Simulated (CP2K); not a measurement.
# Nb (Im-3m) in CP2K: settings compared, part 2 of 2

CP2K 2026.2.

## Step 3: Single point, TPSS

File nb_scf.inp:

```
&GLOBAL
  PROJECT nb_scf
  RUN_TYPE ENERGY_FORCE
  PRINT_LEVEL LOW
&END GLOBAL
&FORCE_EVAL
  METHOD QS
  STRESS_TENSOR ANALYTICAL
  &DFT
    BASIS_SET_FILE_NAME BASIS_MOLOPT_UZH
    POTENTIAL_FILE_NAME POTENTIAL_UZH
    &MGRID
      CUTOFF 675
      REL_CUTOFF 60
      NGRIDS 5
    &END MGRID
    &QS
      METHOD GPW
      EPS_DEFAULT 1.0E-9
    &END QS
    &KPOINTS
      SCHEME MONKHORST-PACK 11 11 11
      GAMMA_CENTERED T
      SYMMETRY T
      SYMMETRY_BACKEND SPGLIB
    &END KPOINTS
    &SCF
      SCF_GUESS ATOMIC
      EPS_SCF 1.0E-6
      MAX_SCF 100
      ADDED_MOS 11
      CHOLESKY OFF
      EPS_EIGVAL 1.0E-7
      &DIAGONALIZATION ON
        ALGORITHM STANDARD
      &END DIAGONALIZATION
      &MIXING ON
        METHOD BROYDEN_MIXING
        ALPHA 0.4
        BETA 1.5
        NBUFFER 8
      &END MIXING
      &SMEAR ON
        METHOD FERMI_DIRAC
        ELECTRONIC_TEMPERATURE [K] 580.226
      &END SMEAR
    &END SCF
    &XC
      &XC_FUNCTIONAL
        &MGGA_X_TPSS
        &END MGGA_X_TPSS
        &MGGA_C_TPSS
        &END MGGA_C_TPSS
      &END XC_FUNCTIONAL
    &END XC
    &PRINT
      &KPOINTS ON
      &END KPOINTS
      &MULLIKEN ON
      &END MULLIKEN
      &MO ON
        ENERGIES T
        OCCUPATION_NUMBERS T
        &EACH
          QS_SCF 0
        &END EACH
        ADD_LAST NUMERIC
      &END MO
    &END PRINT
  &END DFT
  &SUBSYS
    &CELL
      ABC 2.8820459413 2.8820459413 2.8820459412
      ALPHA_BETA_GAMMA 109.4712206344 109.4712206343 109.4712206339
      PERIODIC XYZ
    &END CELL
    &COORD
      SCALED
      Nb  0.0000000000 0.0000000000 0.0000000000
    &END COORD
    &KIND Nb
      BASIS_SET TZVP-MOLOPT-PBE-GTH-q13
      POTENTIAL GTH-PBE-q13
    &END KIND
    &PRINT
      &ATOMIC_COORDINATES ON
      &END ATOMIC_COORDINATES
      &CELL ON
      &END CELL
    &END PRINT
  &END SUBSYS
  &PRINT
    &FORCES ON
    &END FORCES
    &STRESS_TENSOR ON
    &END STRESS_TENSOR
  &END PRINT
&END FORCE_EVAL
```

Potentials or basis: POTENTIAL_UZH Nb GTH-PBE-q13; TZVP-MOLOPT-PBE-GTH basis.

Run with:

```console
OMP_NUM_THREADS=1 cp2k.psmp -i nb_scf.inp -o nb_scf.out
```

nb_scf.out:

```text

 CP2K| version string:                                       CP2K version 2026.2
 CP2K| Input file name                                                nb_scf.inp

 GLOBAL| Force Environment number                                              1
 GLOBAL| Basis set file name                                    BASIS_MOLOPT_UZH
 GLOBAL| Potential file name                                       POTENTIAL_UZH
 GLOBAL| MM Potential file name                                     MM_POTENTIAL
 GLOBAL| Coordinate file name                                      __STD_INPUT__
 GLOBAL| Method name                                                        CP2K
 GLOBAL| Project name                                                     nb_scf
 GLOBAL| Run type                                                   ENERGY_FORCE
 GLOBAL| FFT library                                                       FFTW3
 GLOBAL| Diagonalization library                                       ScaLAPACK
 GLOBAL| Cholesky decomposition library                                ScaLAPACK
 GLOBAL| DGEMM library                                                      BLAS
 GLOBAL| Direct generalized diagonalization requested                          F
 GLOBAL| Matrix multiplication library                                 ScaLAPACK
 GLOBAL| Global print level                                                  LOW
 GLOBAL| Total number of message passing processes                             1
 GLOBAL| Number of threads for this process                                    1
 GLOBAL| CPU model name                                                  UNKNOWN

 CELL| Volume [angstrom^3]:                                            18.428110
 CELL| Vector a [angstrom]:       2.882     0.000     0.000   |a| =     2.882046
 CELL| Vector b [angstrom]:      -0.961     2.717     0.000   |b| =     2.882046
 CELL| Vector c [angstrom]:      -0.961    -1.359     2.353   |c| =     2.882046
 CELL| Angle (b,c), alpha [degree]:                                   109.471221
 CELL| Angle (a,c), beta  [degree]:                                   109.471221
 CELL| Angle (a,b), gamma [degree]:                                   109.471221
 CELL| Numerically orthorhombic:                                              NO
 CELL| Periodicity                                                           XYZ

 CELL_REF| Volume [angstrom^3]:                                        18.428110
 CELL_REF| Vector a [angstrom     2.882     0.000     0.000   |a| =     2.882046
 CELL_REF| Vector b [angstrom    -0.961     2.717     0.000   |b| =     2.882046
 CELL_REF| Vector c [angstrom    -0.961    -1.359     2.353   |c| =     2.882046
 CELL_REF| Angle (b,c), alpha [degree]:                               109.471221
 CELL_REF| Angle (a,c), beta  [degree]:                               109.471221
 CELL_REF| Angle (a,b), gamma [degree]:                               109.471221
 CELL_REF| Numerically orthorhombic:                                          NO
 CELL_REF| Periodicity                                                       XYZ

[... 8 lines left out ...]
 TOTAL NUMBERS AND MAXIMUM NUMBERS

  Total number of            - Atomic kinds:                                   1
                             - Atoms:                                          1
                             - Shell sets:                                     1
                             - Shells:                                        11
                             - Primitive Cartesian functions:                  6
                             - Cartesian basis functions:                     41
                             - Spherical basis functions:                     35

  Maximum angular momentum of- Orbital basis functions:                        3
                             - Local part of the GTH pseudopotential:          2
                             - Non-local part of the GTH pseudopotential:      4

 MODULE QUICKSTEP: ATOMIC COORDINATES IN ANGSTROM

   Atom Kind Element         X             Y             Z       Z(eff)     Mass
[... 37 lines left out ...]
 BRILLOUIN| List of Kpoints [2 Pi/Bohr]                                       56
 BRILLOUIN| Number           Weight            X              Y              Z
 BRILLOUIN|     1           0.00601       -0.45455       -0.45455       -0.45455
 BRILLOUIN|     2           0.01803       -0.45455       -0.45455       -0.36364
 BRILLOUIN|     3           0.01803       -0.45455       -0.45455       -0.27273
 BRILLOUIN|     4           0.01803       -0.45455       -0.45455       -0.18182
 BRILLOUIN|     5           0.01803       -0.45455       -0.45455       -0.09091
 BRILLOUIN|     6           0.00451       -0.45455       -0.45455        0.45455
[... 32 lines left out ...]
 BRILLOUIN|    39           0.03606       -0.36364        0.00000        0.09091
 BRILLOUIN|    40           0.01803       -0.36364        0.00000        0.18182
 [... further k-points ...]
 *******************************************************************************

 Extrapolation method: initial_guess

 Number of electrons:                                                         13
 Number of occupied orbitals:                                                  7
 Number of molecular orbitals:                                                18

 Number of orbital functions:                                                 35
 Number of independent orbital functions:                                     35

 SCF WAVEFUNCTION OPTIMIZATION

  Step     Update method      Convergence         Total energy    Change
  ------------------------------------------------------------------------------
     1 NoMix/Diag. 0.40E+00     0.70661856       -56.8661183654 -5.69E+01
     2 Broy./Diag. 0.40E+00     0.04249465       -57.5941178346 -7.28E-01
     3 Broy./Diag. 0.40E+00     0.09693602       -57.0008032799  5.93E-01
     4 Broy./Diag. 0.40E+00     0.01728578       -56.5823533976  4.18E-01
     5 Broy./Diag. 0.40E+00     0.00486600       -56.6238848557 -4.15E-02
     6 Broy./Diag. 0.40E+00     0.00146073       -56.6031175216  2.08E-02
     7 Broy./Diag. 0.40E+00     0.00018302       -56.6047289704 -1.61E-03
     8 Broy./Diag. 0.40E+00     0.00005159       -56.6038450624  8.84E-04
     9 Broy./Diag. 0.40E+00     0.00001033       -56.6038003788  4.47E-05
    10 Broy./Diag. 0.40E+00     0.00000243       -56.6037956462  4.73E-06
    11 Broy./Diag. 0.40E+00     0.00000025       -56.6037995399 -3.89E-06

  *** SCF run converged in    11 steps ***

  Electronic density on regular grids:        -12.9999999949        0.0000000051
  Core density on regular grids:               12.9999999916       -0.0000000084
  Total charge density on r-space grids:       -0.0000000033
  Total charge density g-space grids:          -0.0000000033

  Overlap energy of the core charge distribution:               0.00000000000001
  Self energy of the core charge distribution:               -103.20408107975094
  Core Hamiltonian energy:                                     23.41294116805171
  Hartree energy:                                              30.00052475096708
  Exchange-correlation energy:                                 -6.81263038567756
  Electronic entropic energy:                                  -0.00055399352874
  Fermi energy:                                                 0.51227108314235

  Total energy:                                               -56.60379953991119
  Total energy (extrapolated to T->0):                        -56.60352254314682

 MO| EIGENVALUES AND OCCUPATION NUMBERS FOR K POINT 1
 MO|
 MO|  Index      Eigenvalue [a.u.]        Eigenvalue [eV]             Occupation
 MO|      1              -1.494283             -40.661516               2.000000
 MO|      2              -0.626785             -17.055701               2.000000
 MO|      3              -0.626785             -17.055688               2.000000
 MO|      4              -0.621417             -16.909628               2.000000
 MO|      5               0.390598              10.628703               2.000000
 MO|      6               0.390598              10.628704               2.000000
[... 322 lines left out ...]
 MO|     17               1.630576              44.370228               0.000000
 MO|     18               1.747353              47.547887               0.000000
 MO| Sum:                                                              12.000000
 MO| E(Fermi):            0.512271 a.u.         13.939605 eV

 [... the levels of further k-points ...]

 !-----------------------------------------------------------------------------!
                     Mulliken Population Analysis

 #  Atom  Element  Kind  Atomic population                           Net charge
       1     Nb       1         13.000000                              0.000000
 # Total charge                             13.000000                  0.000000

 !-----------------------------------------------------------------------------!

 ENERGY| Total FORCE_EVAL ( QS ) energy [hartree]            -56.603799761239401

 FORCES| Atomic forces [hartree/bohr]
 FORCES|   Atom     x               y               z               |f|
 FORCES|      1  2.78048495E-14  4.62485345E-14 -5.35664833E-14   7.60355492E-14
 FORCES| Sum     2.78048495E-14  4.62485345E-14 -5.35664833E-14
 FORCES| Total atomic force                                       7.60355492E-14

 STRESS| Analytical stress tensor [bar]
 STRESS|                        x                   y                   z
 STRESS|      x       -3.13557932796E+04  -6.98695862382E-01  -5.98318723202E-01
 STRESS|      y       -6.98695862382E-01  -3.13568738030E+04  -8.88835875971E-01
 STRESS|      z       -5.98318723202E-01  -8.88835875971E-01  -3.13560410042E+04
 STRESS| 1/3 Trace                                            -3.13562360289E+04
 STRESS| Determinant                                          -3.08298757000E+13

 STRESS| Eigenvectors and eigenvalues of the analytical stress tensor [bar]
 STRESS|                        1                   2                   3
 STRESS| Eigenvalues  -3.13578446069E+04  -3.13555580602E+04  -3.13553054197E+04
 STRESS|      x           0.406822686142      0.517323326553      0.752908943926
 STRESS|      y           0.758669198886     -0.650426089932      0.036972262530
 STRESS|      z           0.508838234316      0.556167670168     -0.657085362764
```

Hardware: 1 thread of Arm Neoverse V2, shared host.

Results:

| Property | Result |
| --- | --- |
| Free energy | -1540.2677 eV |
| Pressure | -3.1 GPa |
| Band gap on the k mesh | none (metal or under the smearing width) |

Levels at points of the mesh, in eV from the Fermi level:
```tsv
k point	band 4	band 5	band 6	band 7	band 8	band 9
(0.00, 0.00, 0.00)	-30.08	-5.83	0.40	0.40	0.40	3.32
```

Caveat: the potentials were made for another functional, which shifts forces and pressure; the basis of atomic orbitals isn't converged, which shifts pressures, moduli and gaps.
